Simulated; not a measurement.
S on a Si site in Si

Level of theory: DFT PBE, scalar-relativistic, plane waves, PAW. Run with 420 eV cutoff, 2×2×2 k-mesh, shifted by half a step, Gaussian smearing of 0.01 eV, collinear spin in charge +1 alone.

Host crystal, relaxed:

```cif
data_structure
_symmetry_space_group_name_H-M 'P 1'
_symmetry_Int_Tables_number 1
_cell_length_a 3.8679
_cell_length_b 3.8679
_cell_length_c 3.8679
_cell_angle_alpha 60.000
_cell_angle_beta 60.000
_cell_angle_gamma 60.000
_cell_volume 40.92
loop_
_atom_site_label
_atom_site_type_symbol
_atom_site_fract_x
_atom_site_fract_y
_atom_site_fract_z
_atom_site_occupancy
Si1 Si 0.75000 0.75000 0.75000 1
Si2 Si 0.50000 0.50000 0.50000 1
```

Supercell of 32 atoms, rows in host cell vectors: -1 3 -1; 3 -1 -1; -1 -1 -1. Atoms relax at the host's cell from a start displaced at random by 0.06 Å near the defect, so other minima may exist. The cell is small, so energies carry finite-size errors of tenths of an eV. The host's Kohn–Sham gap is 0.61 eV.

Defect: S on a Si site at (0.750, 0.750, 0.750) of the host cell, charge +1.

Task: Give the relaxed supercell.

Result:
```xyz
32
Lattice="5.4701 -5.4701 5.4701 -5.4701 5.4701 5.4701 -5.4701 -5.4701 -5.4701" Properties=species:S:1:pos:R:3 pbc="T T T"
S     1.3630   -1.3681    1.3622
Si   -1.3703   -6.8131   -1.3711
Si    1.3629   -6.8380    1.3624
Si   -1.3730    1.3681    1.3367
Si   -4.0812   -4.1012   -1.3705
Si   -1.3735   -1.3429   -1.3747
Si    1.3630   -1.3681    6.8324
Si   -1.3731   -4.1044    1.3878
Si    1.3373   -4.1054    4.0992
Si   -6.8405   -1.3941   -1.3745
Si   -1.3707    1.3656    6.8068
Si   -4.1069   -1.3676    1.3624
Si   -4.1325   -4.1015    4.0952
Si   -1.3735   -1.3943    4.0990
Si   -6.8412    1.3679    1.3876
Si   -4.0811    1.3646    4.0952
Si   -0.0490   -2.7814   -0.0515
Si    2.7753   -2.7810    2.7754
Si   -0.0074   -8.2000   -0.0087
Si   -2.7449    0.0025   -0.0087
Si   -0.0496    0.0450    2.7766
Si   -2.7364   -2.7298   -2.7371
Si   -0.0079   -2.7397    5.4711
Si   -2.7356   -5.4673    0.0007
Si   -0.0081   -5.4768    2.7333
Si   -2.7359    2.7306    2.7235
Si   -2.7358   -0.0068    5.4614
Si   -5.4685   -2.7387   -0.0082
Si   -0.0081    0.0030    8.1939
Si   -2.7454   -2.7389    2.7328
Si   -8.1648    0.0441   -0.0513
Si   -5.4689    0.0026    2.7330
```
Around the defect: 4 Si at 2.45 Å. The run ended with a moment of 0.50 μB, which may not be the ground spin state.

Cost: 4 runs of about 16 core-minutes in all, on Intel Xeon Processor @ 2.10GHz (Emerald Rapids) (shared hosts).